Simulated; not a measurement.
# Li2MnO2 (P1) in the unnamed code: convergence with n extra bands

Aim: find how far n extra bands must go before the results for Li2MnO2 settle, at LDA. This setting moves, with any that are tied to it; all else stays.

Program: the unnamed code. These are calculated values, not measurements. Logs are shortened: lines on timing, memory, paths and dates and some standing lists are left out, and cuts for length are marked.

## (1) The cell of the first run

The typed cell holds 5 atoms: a = 3.195 Å, b = 3.195 Å, c = 5.303 Å, α = 90.00°, β = 90.00°, γ = 120.00°.

The cell isn't the ideal one: atoms moved at random, drawn with an rms of 0.05 Å.

## (2) With n extra bands 2

Input file input.yaml:

```yaml
crystal:
  lattice:
    - [3.195, 0.0, 0.0]
    - [-1.5975, 2.7669511651, 0.0]
    - [0.0, 0.0, 5.303]
  atoms:
    - { symbol: Mn, position: [-0.000793, -0.002575, -0.007824], spin: 4.0 }
    - { symbol: O, position: [0.655641, 0.330488, 0.74616] }
    - { symbol: O, position: [0.331149, 0.66303, 0.24863] }
    - { symbol: Li, position: [0.337689, 0.660581, 0.611126] }
    - { symbol: Li, position: [0.644073, 0.319297, 0.38958] }
hamiltonian:
  xc: lda
  pseudopotentials: { kind: paw, source: jth, xc_functional: pbe }
magnetization:
  spin_polarized: true
kpoints:
  mp_grid: { grid: [7, 7, 4] }
scf:
  occupations: { method: methfessel_paxton, width: 0.1 }
  n_extra_bands: 2
output:
  forces: true
  stress: true
  eigenvalues: true
```

Potentials or basis: JTH PAW.

Launch:

```
dft run input.yaml --threads 2 --pin off --max-ram 5632MiB --backend cpu --events-out ev --progress --plain --runs-dir out
```

Wall time 53 s (2 threads of Arm Neoverse V2, shared host); peak memory 0.97 GiB.

Results:

```yaml
Free_energy: -5357.1630 eV
Pressure: -8.9 GPa
Largest_force: 1.082 eV/Å
Band_gap_on_the_k_mesh: 0.90 eV, indirect (least direct gap 0.96 eV)
Net_moment: 5.00 μB per cell
Absolute_moment: 5.00 μB per cell
Site_moments: Mn +4.14; O +0.14; Li +0.01 μB
```

## (3) With n extra bands 4

input.yaml, as its differences from that of step 2:

```diff
@@ -20,3 +20,3 @@
   occupations: { method: methfessel_paxton, width: 0.1 }
-  n_extra_bands: 2
+  n_extra_bands: 4
 output:
```

Potentials or basis: JTH PAW.

Launch:

```
dft run input.yaml --threads 2 --pin off --max-ram 5632MiB --backend cpu --events-out ev --progress --plain --runs-dir out
```

Run time: 51 s. Hardware: 2 threads of Arm Neoverse V2, shared host; peak memory 1 GiB.

Results:

```yaml
Free_energy: -5357.1630 eV
Pressure: -8.9 GPa
Largest_force: 1.082 eV/Å
Band_gap_on_the_k_mesh: 0.90 eV, indirect (least direct gap 0.96 eV)
Net_moment: 5.00 μB per cell
Absolute_moment: 5.00 μB per cell
Site_moments: Mn +4.14; O +0.14; Li +0.01 μB
```

## (4) With n extra bands 8

input.yaml, as its differences from that of step 3:

```diff
@@ -20,3 +20,3 @@
   occupations: { method: methfessel_paxton, width: 0.1 }
-  n_extra_bands: 4
+  n_extra_bands: 8
 output:
```

Launch:

```
dft run input.yaml --threads 2 --pin off --max-ram 5632MiB --backend cpu --events-out ev --progress --plain --runs-dir out
```

Wall time 59 s (2 threads of Arm Neoverse V2, shared host); peak memory 1.2 GiB.

The run converged. Its results:

```yaml
Free_energy: -5357.1630 eV
Pressure: -8.9 GPa
Largest_force: 1.082 eV/Å
Band_gap_on_the_k_mesh: 0.90 eV, indirect (least direct gap 0.96 eV)
Net_moment: 5.00 μB per cell
Absolute_moment: 5.00 μB per cell
Site_moments: Mn +4.14; O +0.14; Li +0.01 μB
```

## (5) With n extra bands 16

input.yaml, as its differences from that of step 4:

```diff
@@ -20,3 +20,3 @@
   occupations: { method: methfessel_paxton, width: 0.1 }
-  n_extra_bands: 8
+  n_extra_bands: 16
 output:
```

Launch:

```
dft run input.yaml --threads 2 --pin off --max-ram 5632MiB --backend cpu --events-out ev --progress --plain --runs-dir out
```

Wall time 74 s (2 threads of Arm Neoverse V2, shared host); peak memory 1.4 GiB.

The run converged. Its results:

```yaml
Free_energy: -5357.1630 eV
Pressure: -8.9 GPa
Largest_force: 1.082 eV/Å
Band_gap_on_the_k_mesh: 0.90 eV, indirect (least direct gap 0.96 eV)
Net_moment: 5.00 μB per cell
Absolute_moment: 5.00 μB per cell
Site_moments: Mn +4.14; O +0.14; Li +0.01 μB
```

## (6) With n extra bands 32

input.yaml, as its differences from that of step 5:

```diff
@@ -20,3 +20,3 @@
   occupations: { method: methfessel_paxton, width: 0.1 }
-  n_extra_bands: 16
+  n_extra_bands: 32
 output:
```

Potentials or basis: JTH PAW.

Launch:

```
dft run input.yaml --threads 2 --pin off --max-ram 5632MiB --backend cpu --events-out ev --progress --plain --runs-dir out
```

What it wrote:

```text
Warning: the checks of this Mn dataset prove no rule for summing its radial tables, as where they were carried onto another mesh than they were made on, and Gregory's rule is taken, under which a leading mesh point left out moves its sums only by what lay on the interval it spanned. That does not make them correct, and they differ from Quantum ESPRESSO's on this file; a re-export a fraction of a mesh step off can move them. hamiltonian.pseudopotentials.radial_quadrature: simpson_from_first_knot sums it by `pw.x`'s rule; on a PAW file no value gives `pw.x`'s numbers. What more to know: hamiltonian.pseudopotentials.radial_quadrature, in the input reference
Warning: the checks of this O dataset prove no rule for summing its radial tables, as where they were carried onto another mesh than they were made on, and Gregory's rule is taken, under which a leading mesh point left out moves its sums only by what lay on the interval it spanned. That does not make them correct, and they differ from Quantum ESPRESSO's on this file; a re-export a fraction of a mesh step off can move them. hamiltonian.pseudopotentials.radial_quadrature: simpson_from_first_knot sums it by `pw.x`'s rule; on a PAW file no value gives `pw.x`'s numbers. What more to know: hamiltonian.pseudopotentials.radial_quadrature, in the input reference
Warning: the checks of this Li dataset prove no rule for summing its radial tables, as where they were carried onto another mesh than they were made on, and Gregory's rule is taken, under which a leading mesh point left out moves its sums only by what lay on the interval it spanned. That does not make them correct, and they differ from Quantum ESPRESSO's on this file; a re-export a fraction of a mesh step off can move them. hamiltonian.pseudopotentials.radial_quadrature: simpson_from_first_knot sums it by `pw.x`'s rule; on a PAW file no value gives `pw.x`'s numbers. What more to know: hamiltonian.pseudopotentials.radial_quadrature, in the input reference
Warning: RAYON_NUM_THREADS=2 ignored (pool sized by the plan → 2); use --threads N
scf.n_extra_bands = 32 over 17 filled bands (N_el = 33.0): the run solves 49 bands
Engine: dft, aarch64-unknown-linux-gnu
Pseudopotentials: kind: paw
Pseudopotential: Mn, paw, valence charge 15, recommended cutoff 1290 eV (normal), Mn.paw
Pseudopotential: O, paw, valence charge 6, recommended cutoff 1380 eV (normal), O.paw
Pseudopotential: Li, paw, valence charge 3, recommended cutoff 1170 eV (normal), Li.paw
Functional definition: SPW92
  exchange = slater_x
  correlation = pw_c
Crystal: 5 atoms, lattice volume = 46.881 Å³
Basis set: ecut = 1380 eV, 5481 PW (Γ)
Bands: 49, of which v1, the nominal top of the filled ones, is band 17 counted from 1 (16 counted from 0)
Symmetry: 1 space group operations
Space group: P1 (ITA 1), of the structure as read, at distance tolerance 3.6e-5 Å
Magnetic group: BNS 1.1 (UNI 1), of the structure as read, at distance tolerance 3.6e-5 Å
k-points: 99 of 196 (time reversal used)
Non-local potential: Mn, projectors of the file, l = 0: 2, l = 1: 2, l = 2: 2
Non-local potential: O, projectors of the file, l = 0: 2, l = 1: 2
Non-local potential: Li, projectors of the file, l = 0: 3, l = 1: 2
PAW form: soft (Blöchl's): semilocal exchange-correlation on the pseudo side does not see the compensation charge
[... 29 lines left out ...]
SCF converged after 11 iterations
Magnetization: 5.0000 μB (19.0000 up, 14.0000 down)
Absolute magnetization: 5.0000 μB (∫|ρ↑−ρ↓|, with the PAW one-centre terms)
Spin contamination: 0.0033 ħ² per cell (⟨S²⟩ above its minimum at these occupations)
Per-site moments (μB) at R_I (Å): [(4.144263224063818, 0.922498110205021), (0.14241376277961523, 0.7801585775650581), (0.1422283264378288, 0.7930264217245363), (0.006443053711665869, 0.7930264217245363), (0.0056521897204879785, 0.7801585775650581)]
Free energy (F): -5357.163035 eV
Harris-Foulkes:  -5357.163035 eV  (|F-HF|=2.97e-9)
Internal energy: -5357.163035 eV  (E = F + TS)
E sigma→0 (E₀):  -5357.163035 eV
Fermi energy:    8.994941 eV
Step filling:    the computed levels leave a gap of 0.9040 eV = 9.0 smearing widths at the electron count; against every level under it full and every level over it empty, smearing changes F+E_penalty+E_count by +5.35e-10 meV and its σ→0 estimate by -5.13e-9 meV
--- Per-component energies (eV) ---
  E_band       = -457.769750
  E_kinetic    = 841.775217
  E_local      = -2930.736012  (includes V_loc(G=0)·N_el)
  E_nonlocal   = -206.177646
  E_hartree    = 1124.080221
  E_xc         = -292.330975
  E_vxc        = -382.836255  (∫ρ·V_xc dr)
  E_paw        = -1389.213299  (= ΣΔE_a)
  E_vpaw       = -27.955830  (= ΣTr[D̂ρ^β])
  E_aug_tail   = -0.000022  (compensation charges beyond the density's cutoff)
  E_ewald      = -2505.137852
  E_core_change = 0.577332  (= ΣΔE_core)
  E_smearing   = 0.000000  (= −TS)
  E_closure    = 0.000000  (closes the sum)
  Σ components = -5357.163035   (vs F -5357.163035, Δ=0.00e0)
--- Forces (eV/Å), atoms counted from 1 ---
  atom   1  Mn    -0.01388169    -0.01920608     0.38333705
  atom   2  O      0.11611692    -0.04690852     0.32713466
  atom   3  O     -0.07487584    -0.05074726    -0.33016172
  atom   4  Li    -0.24055475     0.01616844     0.67552133
  atom   5  Li     0.21319376     0.10069382    -1.05584717
  max |Σ_I F_I| component: 1.58e-5 eV/Å
--- Stress (GPa, compression-positive) ---
       -8.509440      -0.789259       0.115067
       -0.789259      -8.305341      -0.069274
        0.115067      -0.069274      -9.929917
  P = ⅓ Tr σ = -8.9149 GPa (-89.149 kbar)
--- Band table (eV; the first three rows and the last of 198) ---
  k-point 0 ↑: bands = ["-71.5967", "-40.7123", "-40.6986", "-40.6906", "-35.5939", "-35.2607", "-9.7307", "-9.1441", "2.1380", "4.2514", "4.2811", "5.7596", "5.9656", "6.0183", "6.5669", "6.5948", "6.7204", "8.1886", "8.3040", "10.0382", "13.8742", "16.0740", "19.5292", "19.7420", "20.4986", "20.5282", "21.1758", "24.2180", "25.6241", "25.8698", "25.9824", "26.0251", "28.3477", "30.3587", "31.9720", "32.2107", "32.2918", "33.4670", "34.3194", "34.4636", "36.2396", "36.3615", "37.6435", "41.0448", "41.4207", "42.0653", "42.1560", "43.7848", "46.1105"]
  k-point 1 ↑: bands = ["-71.5967", "-40.7124", "-40.6986", "-40.6906", "-35.5936", "-35.2610", "-9.7147", "-9.1715", "2.4567", "4.3076", "4.3260", "5.1220", "5.8284", "5.9030", "6.5605", "6.5894", "6.8186", "8.2964", "8.3994", "10.5840", "13.2597", "16.1101", "19.3577", "19.4390", "20.5566", "20.7873", "21.2815", "25.0100", "25.1533", "25.2287", "27.4406", "27.6338", "27.9965", "30.3795", "31.0986", "31.2573", "31.7656", "33.5322", "33.6343", "34.6454", "36.2942", "36.7127", "37.1146", "39.0591", "39.0945", "40.7788", "45.6572", "45.9050", "47.1314"]
  k-point 2 ↑: bands = ["-71.5967", "-40.7124", "-40.6986", "-40.6906", "-35.5933", "-35.2612", "-9.6971", "-9.2006", "2.9518", "4.3418", "4.3735", "4.4209", "5.6903", "5.7907", "6.5540", "6.5840", "6.8756", "8.3968", "8.4894", "11.3158", "12.5069", "16.0302", "19.1953", "19.2525", "20.5541", "20.9493", "21.5209", "24.9303", "25.2472", "26.4459", "27.4325", "28.5009", "28.5364", "29.7533", "31.0484", "31.2438", "31.8297", "31.9136", "33.2229", "33.6004", "35.9862", "37.0866", "37.5632", "38.3460", "38.4160", "39.1468", "46.8008", "49.2620", "49.6541"]
  k-point 98 ↓: bands = ["-66.9151", "-36.1878", "-36.1623", "-36.1530", "-35.5109", "-35.2933", "-9.0105", "-8.7067", "3.3100", "3.9476", "4.3468", "4.7718", "5.2723", "5.4039", "9.9331", "10.6886", "11.2313", "11.5453", "11.7076", "14.0750", "14.2615", "17.8813", "18.3658", "19.2222", "19.9715", "20.4090", "22.9858", "23.9956", "24.8155", "26.3658", "28.0834", "29.3701", "31.1943", "32.7750", "33.6472", "33.8387", "35.0907", "36.2121", "36.5216", "37.1987", "38.7839", "39.9385", "40.0849", "40.6695", "42.5076", "43.6079", "44.1122", "44.6322", "45.7839"]
```

Wall time 1.7 min (2 threads of Arm Neoverse V2, shared host); peak memory 2 GiB.

Results:

```
Free energy            : -5357.1630 eV
Pressure               : -8.9 GPa
Largest force          : 1.082 eV/Å
Band gap on the k mesh : 0.90 eV, indirect (least direct gap 0.96 eV)
Net moment             : 5.00 μB per cell
Absolute moment        : 5.00 μB per cell
Site moments           : Mn +4.14; O +0.14; Li +0.01 μB
```

## (7) The series at a glance

```tsv
n extra bands	energy less the tightest run, at zero smearing (meV/atom)	SCF cycles	CPU time (s)	peak memory (GiB)
2	0.00	11	100	0.97
4	0.00	11	98	1
8	0.00	12	110	1.2
16	0.00	11	140	1.4
32	0.00	11	200	2
```

Against the tightest run, the energy stays within 1 meV/atom from 2 on. The tightest run that finished is the yardstick and may itself not be fully converged.

Caveats: odd divisions of the mesh miss points on the zone boundary, where band edges often lie, so the gap on the mesh can be too wide; a cell with one magnetic atom can't hold antiferromagnetic order, which such compounds often take.
